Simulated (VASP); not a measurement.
NbAgO3: equation of state with PBE

The system is NbAgO3.

```xyz
5
Lattice="4.0240 0.0000 0.0000 0.0000 4.0240 0.0000 0.0000 0.0000 4.0240" Properties=species:S:1:pos:R:3 pbc="T T T"
Ag    2.0120    2.0120    2.0120
Nb    0.0000    0.0000    0.0000
O     0.0000    0.0000    2.0120
O     0.0000    2.0120    0.0000
O     2.0120    0.0000    0.0000
```

The cell comes from a database or a generator and needn't be the stable form of this composition.

```yaml
Program: VASP 6.6.1
Task: equation of state
Functional: PBE
Potentials_or_basis: VASP PAW PBE potentials, release 64 (Ag, Nb_sv, O)
Cutoff: 520 eV
k_mesh: 7 × 7 × 7
Occupations: fermi-dirac, width 0.05 eV
Spin: no spin polarisation
```

```yaml
Equilibrium_volume: 12.72 Å³/atom
Bulk_modulus: 190 GPa
Pressure_derivative_of_the_bulk_modulus: 4.6
```

Energy against volume, from the lowest point:
```
volume (Å³/atom)  energy (meV/atom)
          12.250              10.92
          12.510               1.97
          12.771               0.00
          13.032               4.25
          13.292              14.00
          13.553              28.73
          13.814              47.83
```

All runs of the series together: 5.5 min on 1 thread of AMD EPYC 7R43 64-Core Processor (Zen 3), with other jobs on the host.
